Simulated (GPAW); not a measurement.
# C (Fd-3m) in GPAW: settings compared

Aim: see how the results for C move with the level of theory and the settings. Levels: rSCAN+D3(BJ), PBE, OLYP+D3. Tasks: equation of state.

Everything below comes from runs of GPAW 26.7.0. Logs are shortened: lines on timing, memory, paths and dates and some standing lists are left out, and cuts for length are marked. The log counts tension as positive stress, the text compression.

**Measured values to compare with.**

“Equation of state of cubic boron nitride at high pressures and temperatures”, 2007, arxiv:cond-mat/0702656 quotes, for a bulk crystal of C: bulk modulus 442 ± 5 GPa.

How close the calculation comes is told below.

### 1 The structure

The structure is cubic, space group Fd-3m (No. 227). The conventional cell has a = 3.567 Å, b = 3.567 Å, c = 3.567 Å, α = 90.00°, β = 90.00°, γ = 90.00°. Around C (site symmetry -43m) lie 4 C at 1.54 Å.

This isn't the form of C at room conditions, which is graphite.

### 2 Equation of state, rSCAN+D3(BJ)

run.py reads:

```python
from ase.calculators.mixing import SumCalculator
from ase.eos import EquationOfState
from ase.io import Trajectory, read
from ase.units import GPa
from dftd3.ase import DFTD3
from gpaw import GPAW, PW

atoms = read('POSCAR')

traj = Trajectory('eos.traj', 'w')
volumes, energies = [], []
for x in [0.94, 0.96, 0.98, 1.0, 1.02, 1.04, 1.06]:
    a = atoms.copy()
    a.set_cell(atoms.cell * x**(1 / 3), scale_atoms=True)
    calc = GPAW(mode=PW(800),
                xc='MGGA_X_RSCAN+MGGA_C_RSCAN',
                kpts={'size': (10, 10, 10), 'gamma': True},
                occupations={'name': 'fermi-dirac', 'width': 0.05},
                nbands=11,
                convergence={'density': 1e-05, 'energy': 1e-05},
                maxiter=150,
                txt=f'eos-{x:.2f}.txt')
    a.calc = SumCalculator([calc, DFTD3(method='rscan', damping='d3bj')])
    energies.append(a.get_potential_energy())
    volumes.append(a.get_volume())
    p = -a.get_stress()[:3].mean() / GPa
    calc.write(f'eos-{x:.2f}.gpw')
    traj.write(a)
    print(f'{x:.2f} {volumes[-1]:10.4f} A^3 {energies[-1]:14.6f} eV {p:9.3f} GPa', flush=True)

v0, e0, B = EquationOfState(volumes, energies, eos='birchmurnaghan').fit()
print(f'V0 = {v0:.4f} A^3, E0 = {e0:.6f} eV, B0 = {B / GPa:.2f} GPa')
```

POSCAR reads:

```
C
1.0
    0.0000000000      1.7833700000      1.7833700000
    1.7833700000      0.0000000000      1.7833700000
    1.7833700000      1.7833700000      0.0000000000
C
2
Direct
    0.7500000000      0.7500000000      0.7500000000
    0.5000000000      0.5000000000      0.5000000000
```

Potentials or basis: GPAW PAW data sets (gpaw-data 1.2.1), pw.

Run with:

```bash
> OMP_NUM_THREADS=1 python run.py
```

Log:

```text
__  _  _
 | _ |_)|_||  |
 |__||  | ||/\| - 26.7.0

Input parameters:
  mode=PW(ecut=800.0),
  convergence={'density': 1e-05, 'energy': 1e-05},
  kpts=MonkhorstPack(size=(10, 10, 10), gamma=True),
  maxiter=150,
  nbands=11,
  occupations=Occupations(name='fermi-dirac', width=0.05),
  xc=XC(name='MGGA_X_RSCAN+MGGA_C_RSCAN')

Diagonalizing LCAO Hamiltonian
Converting LCAO to pw mode

          C
       C

Atoms  # Å, Bohr magnetons
|   | symbol |        x |        y |        z |    initial magnetic moments |
|---|--------|----------|----------|----------|-----------------------------|
| 0 |      C | 2.620447 | 2.620447 | 2.620447 | ( 0.0000,  0.0000,  0.0000) |
| 1 |      C | 1.746964 | 1.746964 | 1.746964 | ( 0.0000,  0.0000,  0.0000) |

Unit cell  # Å
| periodic |        x |        y |        z |  lengths |    angles |
|----------|----------|----------|----------|----------|-----------|
|      yes | 0.000000 | 1.746964 | 1.746964 | 2.470581 | 60.000000 |
|      yes | 1.746964 | 0.000000 | 1.746964 | 2.470581 | 60.000000 |
|      yes | 1.746964 | 1.746964 | 0.000000 | 2.470581 | 60.000000 |

Number of symmetries: 24
Symmetry operations  # r_c * U_cc + t_c -> r_c
|    | kind |            matrix            |
|----|------|------------------------------|
|  0 |  E   |  1, 0, 0,  0, 1, 0,  0, 0, 1 |
|  1 |  σ   |  1, 0, 0,  0, 0, 1,  0, 1, 0 |
|  2 |  σ   |  1, 0,-1,  0, 1,-1,  0, 0,-1 |
|  3 |  C3  |  1, 0,-1,  0, 0,-1,  0, 1,-1 |
|  4 |  C3  |  1,-1, 0,  0,-1, 1,  0,-1, 0 |
|  5 |  σ   |  1,-1, 0,  0,-1, 0,  0,-1, 1 |
|  6 |  σ   |  0, 1, 0,  1, 0, 0,  0, 0, 1 |
|  7 |  C3  |  0, 1, 0,  0, 0, 1,  1, 0, 0 |
|  8 |  C2  |  0, 1,-1,  1, 0,-1,  0, 0,-1 |
|  9 |  S4  |  0, 1,-1,  0, 0,-1,  1, 0,-1 |
| 10 |  C3  |  0, 0, 1,  1, 0, 0,  0, 1, 0 |
| 11 |  σ   |  0, 0, 1,  0, 1, 0,  1, 0, 0 |
| 12 |  S4  |  0, 0,-1,  1, 0,-1,  0, 1,-1 |
| 13 |  C3  |  0, 0,-1,  0, 1,-1,  1, 0,-1 |
| 14 |  S4  |  0,-1, 1,  1,-1, 0,  0,-1, 0 |
| 15 |  C2  |  0,-1, 1,  0,-1, 0,  1,-1, 0 |
| 16 |  C3  |  0,-1, 0,  1,-1, 0,  0,-1, 1 |
| 17 |  S4  |  0,-1, 0,  0,-1, 1,  1,-1, 0 |
| 18 |  S4  | -1, 1, 0, -1, 0, 1, -1, 0, 0 |
| 19 |  C3  | -1, 1, 0, -1, 0, 0, -1, 0, 1 |
| 20 |  C3  | -1, 0, 1, -1, 1, 0, -1, 0, 0 |
| 21 |  S4  | -1, 0, 1, -1, 0, 0, -1, 1, 0 |
| 22 |  σ   | -1, 0, 0, -1, 1, 0, -1, 0, 1 |
| 23 |  C2  | -1, 0, 0, -1, 0, 1, -1, 1, 0 |

BZ-sampling:
  Number of BZ points: 1000
  Number of IBZ points: 47

  Monkhorst-Pack size: [10, 10, 10]
  Monkhorst-Pack shift: [0.05, 0.05, 0.05]

K-points  # in reciprocal-cell coordinates
|     |                                coordinates |     weight |
|-----|--------------------------------------------|------------|
|   0 | (  0.00000000,   0.00000000,   0.00000000) | 0.00100000 |
|   1 | (  0.10000000,   0.10000000,   0.00000000) | 0.00600000 |
|   2 | (  0.10000000,   0.10000000,   0.10000000) | 0.00800000 |
|   3 | (  0.20000000,   0.10000000,   0.10000000) | 0.01200000 |
|   4 | (  0.20000000,   0.20000000,   0.00000000) | 0.00600000 |
|   5 | (  0.20000000,   0.20000000,   0.10000000) | 0.02400000 |
|   6 | (  0.20000000,   0.20000000,   0.20000000) | 0.00800000 |
|   7 | (  0.30000000,   0.20000000,   0.10000000) | 0.02400000 |
|   8 | (  0.30000000,   0.20000000,   0.20000000) | 0.02400000 |
|   9 | (  0.30000000,   0.30000000,   0.00000000) | 0.00600000 |
| ... |                                            |            |
|  46 | (  0.50000000,   0.50000000,   0.50000000) | 0.00400000 |

Plane wave coefficients: 568
Cutoff: 800.0 eV

Spin-components: 1 (collinear spins)
Bands:           11
Projectors:      10
Spin-degeneracy: 2
Datatype:        complex128

Parallelization:
  kpt:    1
  domain: 1
  band:   1

Density:
  Valence electrons: 8.0
  Components: 1
  Grid points: [18 18 18]
  Charge: 0.0  # |e|

Potential:
  Grid points: [18 18 18]

species:
  C:
    name:    Carbon
    Z:       6.0
    valence: 4
    core:    2
    charge:  0.0  # [|e|]
    compensation charges:
      type: gauss
      rc: 0.20  # [Å]
      lmax: 2
    cutoffs:
      filter: 1.14  # [Å]
      core: 1.14  # [Å]
    projectors
    | kind |    occ | energy [eV] | rcut [Å] |
    |------|--------|-------------|----------|
    |   2s |  2.000 |     -13.751 |    0.635 |
    |   2p |  2.000 |      -5.284 |    0.635 |
    |    s |        |      13.461 |    0.635 |
    |    p |        |      21.927 |    0.635 |
    |    d |        |       0.000 |    0.635 |

    Using partial waves for C as LCAO basis

Reference energy: -2055.256231  # eV

eigensolver:
  PPCG
  Converge bands: occupied
  niter=2

density mixing:
  MSR1-Mixer
  Pratt-step length: 0.05
  Maximum mixing coefficient: 0.75
  Old densities: 10
  SVD Regularization: 0.005
  Good broyden scale: 1.0
  Trust region scale: 1.0
  Backstep threshold: 4.0
  History deletion threshold: 6.0
  Fourier metric: weight=20.0, sigma=0.015

occupation numbers:
  Fermi-Dirac:
    width: 0.0500  # eV

poisson solver:
  ecut: 6400.0  # eV

xc functional:
  name: MGGA_X_RSCAN+MGGA_C_RSCAN with 2 nearest neighbor stencil

convergence criteria:
[... 6 lines left out ...]
|iter     | |      energy | eigst |  dens |
|---------|-|-------------|-------|-------|
|iter:   1| |  -24.782274 | +0.09 |       |
|iter:   2| |  -20.662227 | -1.32 | -0.81 |
|iter:   3| |  -20.373818 | -1.34 | -0.82 |
|iter:   4| |  -20.376883 | -3.67 | -1.51 |
|iter:   5| |  -20.377264 | -4.40 | -1.90 |
|iter:   6| |  -20.377266 | -6.54 | -3.38 |
|iter:   7| |  -20.377267c| -7.56c| -3.91 |
|iter:   8| |  -20.377267c| -8.55c| -5.29c|

Converged in 8 steps
Energy contributions relative to reference atoms: (reference = -2055.256231)

Energy contributions:
  Kinetic:          21.380746
  Coulomb:         -18.873171
  Zero:              0.026989
  External:          0.000000
  Xc:              -22.911831
  Entropy:          -0.000000
  Spinorbit:         0.000000
  ----------------------------
  Free energy:     -20.377267
  Extrapolated:    -20.377267

dipole moment: (2.127742, 2.127742, 2.127742)  # |e|*Ang

Fermi level: 13.926
Eigenvalues  # (at kpt = [0.000, 0.000, 0.000])
| band index |      eig [eV] | occ [0-2] |
|------------|---------------|-----------|
|          0 |       -10.476 |     2.000 |
|          1 |        13.019 |     2.000 |
|          2 |        13.019 |     2.000 |
|          3 |        13.019 |     2.000 |
|          4 |        19.040 |     0.000 |
|          5 |        19.040 |     0.000 |
|          6 |        19.040 |     0.000 |
|          7 |        28.379 |     0.000 |
|          8 |        34.400 |     0.000 |
|          9 |        41.080 |     0.000 |
|         10 |        41.193 |     0.000 |

Gap: 4.553 eV
Transition (v -> c):
  (s=0, k=0, n=3, [0.00, 0.00, 0.00]) -> (s=0, k=24, n=4, [0.40, 0.40, 0.00])
Direct/indirect transitions are different
Direct gap: 6.021 eV
Transition at: (s=0, k=0, n=3, [0.00, 0.00, 0.00])

Stress tensor  # eV/Ang^3
|         x |         y |         z |
|-----------|-----------|-----------|
| -0.157569 | -0.000000 | -0.000000 |
| -0.000000 | -0.157569 |  0.000000 |
| -0.000000 |  0.000000 | -0.157569 |

# Writing to eos-0.94.gpw (mode='')
```

It took 2.1 min on 1 thread of AMD EPYC 7R43 (Zen 3), shared host; peak memory 0.24 GiB.

What came out:

* Equilibrium volume: 5.58 Å³/atom (rough: see the caveat)
* Bulk modulus: 460 GPa (rough)

Energy against volume, from the lowest point:
```
volume (Å³/atom)  energy (meV/atom)
           5.332              17.07
           5.445               4.79
           5.558               0.00
           5.672               1.92
           5.785               9.96
           5.899              23.64
           6.012              42.33
```

Caveat: the PAW data sets were made with another functional, which shifts forces and pressure a little.

### 3 Equation of state, PBE

Changes to run.py since step 2:

```diff
@@ -1,2 +1 @@
-from ase.calculators.mixing import SumCalculator
 from ase.eos import EquationOfState
@@ -4,6 +3,5 @@
 from ase.units import GPa
-from dftd3.ase import DFTD3
 from gpaw import GPAW, PW
 
-atoms = read('POSCAR')
+atoms = read('C.xyz')
 
@@ -15,3 +13,3 @@
     calc = GPAW(mode=PW(800),
-                xc='MGGA_X_RSCAN+MGGA_C_RSCAN',
+                xc='PBE',
                 kpts={'size': (10, 10, 10), 'gamma': True},
@@ -22,4 +20,4 @@
                 txt=f'eos-{x:.2f}.txt')
-    a.calc = SumCalculator([calc, DFTD3(method='rscan', damping='d3bj')])
-    energies.append(a.get_potential_energy())
+    a.calc = calc
+    energies.append(a.get_potential_energy(force_consistent=True))
     volumes.append(a.get_volume())
```

C.xyz reads:

```xyz
2
Lattice="0.0000000000 1.7833700000 1.7833700000 1.7833700000 0.0000000000 1.7833700000 1.7833700000 1.7833700000 0.0000000000" Properties=species:S:1:pos:R:3 pbc="T T T"
C      2.6750550000      2.6750550000      2.6750550000
C      1.7833700000      1.7833700000      1.7833700000
```

Potentials or basis: GPAW PAW data sets (gpaw-data 1.2.1), pw.

Run with:

```bash
> OMP_NUM_THREADS=1 python run.py
```

Wall time 47 s (1 thread of AMD EPYC 7R43 (Zen 3), shared host); peak memory 0.18 GiB.

It converged, with:

- Equilibrium volume: 5.70 Å³/atom
- Bulk modulus: 433 GPa
- Pressure derivative of the bulk modulus: 3.7

Energy against volume, from the lowest point:
| volume (Å³/atom) | energy (meV/atom) |
| --- | --- |
| 5.332 | 35.72 |
| 5.445 | 16.46 |
| 5.558 | 4.81 |
| 5.672 | 0.00 |
| 5.785 | 1.43 |
| 5.899 | 8.62 |
| 6.012 | 20.94 |

### 4 Equation of state, OLYP+D3

Changes to run.py since step 3:

```diff
@@ -1 +1,2 @@
+from ase.calculators.mixing import SumCalculator
 from ase.eos import EquationOfState
@@ -3,5 +4,8 @@
 from ase.units import GPa
-from gpaw import GPAW, PW
+from dftd3.ase import DFTD3
+from gpaw import GPAW, PW, setup_paths
 
-atoms = read('C.xyz')
+setup_paths.insert(0, '.')
+
+atoms = read('POSCAR')
 
@@ -13,3 +17,3 @@
     calc = GPAW(mode=PW(800),
-                xc='PBE',
+                xc='GGA_X_OPTX+GGA_C_LYP',
                 kpts={'size': (10, 10, 10), 'gamma': True},
@@ -18,6 +22,7 @@
                 convergence={'density': 1e-05, 'energy': 1e-05},
+                eigensolver='davidson',
                 maxiter=150,
                 txt=f'eos-{x:.2f}.txt')
-    a.calc = calc
-    energies.append(a.get_potential_energy(force_consistent=True))
+    a.calc = SumCalculator([calc, DFTD3(method='olyp', damping='d3zero')])
+    energies.append(a.get_potential_energy())
     volumes.append(a.get_volume())
```

POSCAR is that of step 2.

Potentials or basis: PAW data sets generated in the run's folder for this functional, pw.

Run with:

```bash
> gpaw-setup -f GGA_X_OPTX+GGA_C_LYP C
> OMP_NUM_THREADS=1 python run.py
```

It took 48 s on 1 thread of AMD EPYC 7R43 (Zen 3), shared host; peak memory 0.17 GiB.

Results (log left out):

| Item | Value |
| --- | --- |
| Equilibrium volume | 5.56 Å³/atom |
| Bulk modulus | 449 GPa |
| Pressure derivative of the bulk modulus | 3.7 |

Energy against volume, from the lowest point:
| volume (Å³/atom) | energy (meV/atom) |
| --- | --- |
| 5.332 | 14.48 |
| 5.445 | 3.63 |
| 5.558 | 0.00 |
| 5.672 | 2.85 |
| 5.785 | 11.60 |
| 5.899 | 25.81 |
| 6.012 | 44.87 |

### 5 The runs side by side

```csv
level,potentials or basis,eigensolver,V0 of scaled cells (Å³/atom),B0 (GPa)
rSCAN+D3(BJ),"GPAW PAW data sets (gpaw-data 1.2.1), pw",-,-,-
PBE,"GPAW PAW data sets (gpaw-data 1.2.1), pw",-,5.70,433
OLYP+D3,"PAW data sets generated in the run's folder for this functional, pw",davidson,5.56,449
```

Alike in all rows: task equation of state; no spin polarisation; cell as given; k mesh 10 × 10 × 10; cutoff (eV) 800; smearing fermi-dirac 0.05 eV.

Caveats: the PAW data sets were made with another functional, which shifts forces and pressure a little (some runs).

Absolute energies hang on the potentials; compare differences alone.

### 6 Against experiment

Step 3. Measured bulk modulus of C: 442 GPa (quoted in “Equation of state of cubic boron nitride at high pressures and temperatures”, 2007, arxiv:cond-mat/0702656). This calculation gives 433 GPa (-2.0 %). 3 values of this kind are on record (442 to 444.8 GPa); this one was drawn at random among those near their median, those with a stated uncertainty first. The fit is for a static lattice scaled at fixed shape and fixed fractional positions. The cell as given is a measured one (5.67 Å³/atom); PBE puts the equilibrium volume +0.5 % from it, thermal expansion not counted.

Step 4. Measured bulk modulus of C: 442 GPa (quoted in “Equation of state of cubic boron nitride at high pressures and temperatures”, 2007, arxiv:cond-mat/0702656). This calculation gives 449 GPa (+1.6 %). 3 values of this kind are on record (442 to 444.8 GPa); this one was drawn at random among those near their median, those with a stated uncertainty first. The fit is for a static lattice scaled at fixed shape and fixed fractional positions. The cell as given is a measured one (5.67 Å³/atom); OLYP+D3 puts the equilibrium volume -1.9 % from it, thermal expansion not counted.
